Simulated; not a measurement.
## Equation of state of YbP

Space group Fm-3m (No. 225). a = 5.551 Å, b = 5.551 Å, c = 5.551 Å, α = 90.00°, β = 90.00°, γ = 90.00°
| atom | site | symmetry | x | y | z |
| --- | --- | --- | --- | --- | --- |
| Yb | 4b | m-3m | 0.5000 | 0.0000 | 0.0000 |
| P | 4a | m-3m | 0.0000 | 0.0000 | 0.0000 |

The runs use the primitive cell with vectors (0.000, 2.776, 2.776), (2.776, 0.000, 2.776), (2.776, 2.776, 0.000) Å, to which the k mesh refers.

The cell is COD entry 1539819, as deposited and not checked against the literature; nothing was relaxed.

Semilocal functionals without a Hubbard term describe localised f shells poorly; where the shell is localised, the real material differs.

Spin–orbit coupling is left out, though it moves levels of the heavy atoms by tenths of an eV or more.

All numbers are computed: DFT, PBE, all-electron LAPW, scalar-relativistic; DFT, PBE, PAW with the program's default frozen-core files, scalar-relativistic.

For LAPW: a Γ-centred 13×13×13 k mesh, Fermi–Dirac smearing of 0.03 eV, basis error target 0.25 meV/atom, no spin polarisation. PAW takes a cutoff of 420 eV at this cell. The runs share mesh, smearing and spin set-up. Plane-wave (PAW) pressures include the program's estimate of the Pulay term.

The cell above is scaled evenly, with fractional coordinates and shape held.

| V/V(cell) | V (Å³/atom) | P, LAPW (GPa) | P, PAW (GPa) |
| --- | --- | --- | --- |
| 0.9600 | 20.531 | 5.69 | 5.69 |
| 0.9800 | 20.959 | 3.96 | 3.97 |
| 1.0000 | 21.387 | 2.39 | 2.40 |
| 1.0200 | 21.814 | ? | ? |
| 1.0400 | 22.242 | -0.35 | -0.34 |

Fill in the row V/V(cell) = 1.0200.

P, LAPW (GPa) = 0.96, P, PAW (GPa) = 0.96.

What do Birch–Murnaghan fits to the pressures give?

LAPW: V0 = 22.12 Å³/atom, B0 = 66 GPa, B0′ = 3.8; PAW: V0 = 22.13 Å³/atom, B0 = 66 GPa, B0′ = 3.7.

PAW's V0 lies 0.00 % from the all-electron value and its B0 0.1 %. Symmetry fixes shape and coordinates here, so this is the relaxed modulus.

Timing: 10 timed runs behind this (inputs of 2 atoms) needed 7.2 to 60 s of wall time each (median 35 s), on one thread (processor not recorded). Launch command: `dft run input.yaml --threads 1 --pin off --max-ram 3072MiB --backend cpu --events-out ev --progress --plain --runs-dir out`. The program was a development build.
